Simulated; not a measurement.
Input and command of a plane-wave DFT calculation:

```yaml
crystal:
  lattice:
    - [4.7153087289, -2.067335109, 0.0336318222]
    - [4.7059001697, 2.0461192919, -0.0488759484]
    - [-1.7880058025, -0.107208036, 5.5712165804]
  atoms:
    - { symbol: Ti, position: [-0.0258081124, 0.0300532246, 0.5044710903] }
    - { symbol: Ti, position: [0.344092296, 0.2932857611, 0.1700008426] }
    - { symbol: Ti, position: [0.6302522158, 0.6809639454, 0.8285997734] }
    - { symbol: Ti, position: [0.3397915666, 0.330163541, 0.6729485357] }
    - { symbol: Ti, position: [0.6886747979, 0.6198777008, 0.3209546202] }
    - { symbol: O, position: [0.2060802588, 0.1527701429, 0.3270322179] }
    - { symbol: O, position: [0.8455295375, 0.7634733633, 0.6646769883] }
    - { symbol: O, position: [0.1836780095, 0.1718602839, 0.8174378371] }
    - { symbol: O, position: [0.8076521437, 0.8666909129, 0.1775987411] }
    - { symbol: O, position: [0.5516539167, 0.4342093263, -0.0312400114] }
basis:
  ecutwfc: 420
kpoints:
  mp_grid: { grid: [4, 4, 2] }
hamiltonian:
  xc: pbe
scf:
  occupations: { method: gaussian, width: 0.1 }
output:
  forces: true
  stress: true
  eigenvalues: true
```

```bash
dft run input.yaml --threads 2 --pin off --max-ram 5120MiB --backend cpu --events-out ev --progress --plain --runs-dir out
```

Processor: Intel(R) Xeon(R) Processor @ 2.50GHz (Skylake/Cascade Lake), 2 threads, on a host shared with other jobs.

Estimate time, memory and problem size.

About 11 s on 2 threads of Intel(R) Xeon(R) Processor @ 2.50GHz (Skylake/Cascade Lake), on a shared host, peak memory 0.41 GiB. It solves 55 bands at 20 k points (the mesh reduced by symmetry) with about 2097 plane waves, in 7 SCF iterations.
